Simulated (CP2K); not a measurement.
ZrO2:

```xyz
12
Lattice="5.1487 0.0000 0.0000 0.0000 5.2023 0.0000 -0.8478 0.0000 5.2552" Properties=species:S:1:pos:R:3 pbc="T T T"
Zr    0.8210    2.3946    3.7259
Zr    3.0560    4.9958    4.1568
Zr    3.4799    2.8077    1.5293
Zr    1.2449    0.2065    1.0983
O    -0.3601    0.8766    4.4474
O     4.2372    3.4777    3.4353
O     4.6611    4.3257    0.8077
O     0.0637    1.7246    1.8199
O     1.4816    3.8710    5.1459
O     2.3954    1.2699    2.7369
O     2.8193    1.3313    0.1093
O     1.9055    3.9324    2.5183
```

Base run:

```yaml
Program: CP2K 2026.2
Functional: BLYP
Potentials_or_basis: POTENTIAL_UZH Zr GTH-PBE-q12, O GTH-PBE-q6; DZVP-MOLOPT-PBE-GTH basis
Density_cutoff: 11565 eV
k_mesh: 4 × 4 × 4
Occupations: fermi-dirac, width 0.05 eV
Spin: no spin polarisation
```

Its results: band gap on the k mesh 3.68 eV, indirect (least direct gap 3.75 eV); pressure 13.5 GPa; largest force 0.178 eV/Å.

Question: The run is repeated on the same cell with these changes: functional from BLYP to PBEsol. What comes out?

Answer: Band gap on the k mesh 3.58 eV, indirect (least direct gap 3.66 eV); pressure 1.5 GPa; largest force 0.160 eV/Å.

PBEsol binds more tightly than BLYP, so the same cell stands under less pressure.

Caveats: the potentials were made for another functional, which shifts forces and pressure; the basis of atomic orbitals isn't converged, which shifts pressures, moduli and gaps.

A k mesh can miss the band edges.

Run times: of two timed runs behind this (inputs of 12 atoms), the shorter took 2.9 min of wall time and the longer 3 min, on one thread of Arm Neoverse V2. Launch command: `OMP_NUM_THREADS=1 cp2k.psmp -i zro2_charges.inp -o zro2_charges.out`. The hosts were shared with other jobs.
